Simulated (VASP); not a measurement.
Here is a VASP 6.6.1 calculation.

INCAR

```
PREC     = Accurate       # precision mode
ENCUT    = 520            # plane-wave cutoff, eV
EDIFF    = 1E-7           # SCF threshold, eV
ISMEAR   = 1              # smearing method
SIGMA    = 0.01           # smearing width, eV
LREAL    = F              # projectors in reciprocal space
LASPH    = T              # aspherical terms in the spheres
NELM     = 100            # most SCF steps
ALGO     = Normal         # electronic algorithm
ISIF     = 2              # what is computed and relaxed
LWAVE    = F              # write WAVECAR
LCHARG   = T              # write CHGCAR
GGA      = PE             # functional
LELF     = T              # ELF
LVHAR    = T            
NBANDS   = 15             # bands
```

KPOINTS

```
regular mesh
0
Gamma
  8 8 7
```

POSCAR

```
HfS
1.0
    3.3851960000      0.0000000000      0.0000000000
   -1.6925980000      2.9316660000      0.0000000000
    0.0000000000      0.0000000000      3.4292360000
Hf S
1 1
Direct
    0.0000000000      0.0000000000      0.0000000000
    0.6666666667      0.3333333333      0.5000000000
```

Potentials or basis: VASP PAW PBE potentials, release 64 (Hf_pv, S).

Launch:

```console
$ cat potpaw_PBE.64/Hf_pv/POTCAR potpaw_PBE.64/S/POTCAR > POTCAR
$ mpirun -np 1 vasp_std > vasp.out
```

**Question.** Estimate the band gap on the k mesh.

**Answer.** None (metal or under the smearing width).

**Question.** What does it give for the pressure?

**Answer.** 1.6 GPa.

Stress tensor (GPa, compression positive):
```
1.64 0.00 0.00
0.00 1.64 0.00
0.00 0.00 1.45
```

Spin-orbit coupling is left out, which matters for the levels of Hf.

Time and hardware: the PBE single point behind this (2 atoms in its input) needed 22 s on one MPI rank of AMD EPYC 7R13 (Zen 3). The host was shared, so the time is rough.
